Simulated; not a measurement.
The system is Ba2NF.

```
Ba F N
1.0
     4.10820    0.00000    0.00000
     0.00000    4.10820    0.00000
     0.00000    0.00000    5.59876
Ba F N
2 1 1
Direct
  0.50000 0.50000 0.50000
  0.00000 0.00000 0.00000
  0.50000 0.50000 0.00000
  0.00000 0.00000 0.50000
```

The cell comes from a database or a generator and needn't be the stable form of this composition.

Base run:

* Program: an electronic-structure code
* Functional: HSE06 form with a typed share of exact exchange
* Potentials or basis: built-in PAW
* Cutoff: 420 eV (not typed: the program's choice for these potentials)
* k mesh: 4 × 4 × 3
* Occupations: fermi-dirac, width 0.05 eV
* Spin: no spin polarisation

Its results: band gap on the k mesh 0.16 eV, indirect (least direct gap 0.19 eV); pressure -1.6 GPa.

Q: The run is repeated on the same cell with these changes: share of exact exchange from 0.2 to 0.05. What comes out?

A: Band gap on the k mesh none (metal or under the smearing width); pressure -1.1 GPa.

Caveats: some runs use coarse meshes; the PAW data sets come from PBE, with cores solved anew for the run's functional, which leaves a small shift of forces and pressure; the thresholds are loose for stress; odd divisions of the mesh miss points on the zone boundary, where band edges often lie, so the gap on the mesh can be too wide (some runs); spin-orbit coupling is left out, which moves the levels of the heavy elements (some runs).

A k mesh can miss the band edges.

Of two timed runs behind this (inputs of 4 atoms), the shorter needed 35 s of wall time and the longer 37 s, on 2 threads of Intel Xeon at 2.7 GHz. Launch command: `dft run input.yaml --threads 2 --pin off --max-ram 5632MiB --backend cpu --events-out ev --progress --plain --runs-dir out`. The hosts were shared, and the program was a development build.
